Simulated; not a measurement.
The system is CS2.

```
S C
1.0
     3.64579   -2.99431    0.00000
     3.64579    2.99431    0.00000
     0.00000    0.00000    9.85126
S C
4 2
Direct
  0.18152 0.81848 0.88687
  0.31848 0.68152 0.38687
  0.68152 0.31848 0.61313
  0.81848 0.18152 0.11313
  0.50000 0.50000 0.50000
  0.00000 0.00000 0.00000
```

The cell comes from a database or a generator and needn't be the stable form of this composition.

Base run:

* Program: an electronic-structure code
* Functional: r2SCAN
* Potentials or basis: all-electron LAPW, scalar-relativistic
* Cutoff: 472 eV
* Density cutoff: 1886 eV
* Basis error allowed: 0.002 eV/atom
* k mesh: 6 × 6 × 3
* Occupations: fermi-dirac, width 0.05 eV
* Spin: no spin polarisation

Its results: band gap on the k mesh 3.74 eV, direct; pressure -0.7 GPa; largest force 0.230 eV/Å.

Task: The run is repeated on the same cell with these changes: functional from r2SCAN to PBEsol. What comes out?

Result: Band gap on the k mesh 3.41 eV, direct; pressure -0.1 GPa; largest force 0.048 eV/Å.

r2SCAN gives the wider gap, since meta-GGAs in the generalised Kohn-Sham scheme recover part of the derivative discontinuity.

Not every run made on this cell is shown here.

Wall times with 6 atoms in the input: PBEsol band structure, 80 s; r2SCAN band structure, 86 s. They ran on 4 threads of Arm Neoverse V1. Each time covers all that its run computed. The hosts were shared, so the times are rough. The program was a development build.
